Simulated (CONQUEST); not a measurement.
AlAs:

```
As Al
1.0
     4.00279    0.00000    0.00000
     0.00000    4.00279    0.00000
     0.00000    0.00000    5.66080
As Al
2 2
Cartesian
  1.9502 3.9937 4.2431
  3.9516 1.9923 1.4127
  1.9962 2.0192 2.7889
  3.9976 0.0178 5.6193
```

The cell isn't the ideal one: atoms moved at random, drawn with an rms of 0.05 Å.

Base run:

* Program: CONQUEST 1.3
* Functional: PBE
* Potentials or basis: PseudoDojo NC PBE, DZP, multi-site functions of range 6.5 bohr, grid cutoff 120 Ha
* k mesh: 7 × 7 × 5
* Occupations: fermi-dirac, width 0.05 eV
* Spin: no spin polarisation

Its results: band gap on the k mesh 1.09 eV; pressure 5.9 GPa; largest force 0.688 eV/Å.

**Question.** The run is repeated on the same cell with these changes: potentials or basis from PseudoDojo NC PBE, DZP, multi-site functions of range 6.5 bohr, grid cutoff 120 Ha to PseudoDojo NC PBE, DZP, grid cutoff 120 Ha. What comes out?

**Answer.** Band gap on the k mesh 1.22 eV; pressure 3.3 GPa; largest force 0.682 eV/Å.

Caveats: an odd mesh through Γ misses points on the zone boundary, where band edges often lie; the basis of atomic orbitals isn't converged, which shifts pressures, moduli and gaps; multi-site functions contract the basis, which raises the energy a little and makes forces and stress less exact (some runs).

Of two timed runs behind this (PBE single point), the shorter needed 39 s of wall time and the longer 42 s, on one thread of Intel Xeon Gold 6455B (Sapphire Rapids) or Intel Xeon Platinum 8559C (Emerald Rapids). Launch command: `Conquest`. The hosts were shared, so the times are rough.
